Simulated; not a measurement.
The system is NbP.

```
CELL_PARAMETERS angstrom
-1.67492 1.67492 5.74011
1.67492 -1.67492 5.74011
1.67492 1.67492 -5.74011
ATOMIC_POSITIONS crystal
Nb 0.24988 0.74988 0.50000
Nb 0.49988 0.49988 0.00000
P 0.83275 0.33275 0.50000
P 0.08275 0.08275 0.00000
```

The cell is a database's computed one.

Base run:

```yaml
Program: an electronic-structure code
Functional: PBEsol
Potentials_or_basis: all-electron LAPW, scalar-relativistic
Cutoff: 207 eV (chosen from the basis error)
Basis_error_allowed: 0.002 eV/atom
k_mesh: 11 × 11 × 11
Occupations: fermi-dirac, width 0.05 eV
Spin: no spin polarisation
```

Its results: pressure -6.4 GPa; largest force 0.017 eV/Å.

Task: After a change of settings the same cell gave: pressure -9.3 GPa; largest force 0.015 eV/Å. Which change was it?
A. functional from PBEsol to PBE
B. functional from PBEsol to LDA
C. functional from PBEsol to r2SCAN

Result: B.

LDA binds more tightly than PBEsol, so the same cell stands under less pressure.

Timing: 4 timed runs behind this (inputs of 4 atoms) needed 68 to 74 s of wall time each, on 2 threads of Arm Neoverse V2. The hosts were shared with other jobs. The program was a development build.
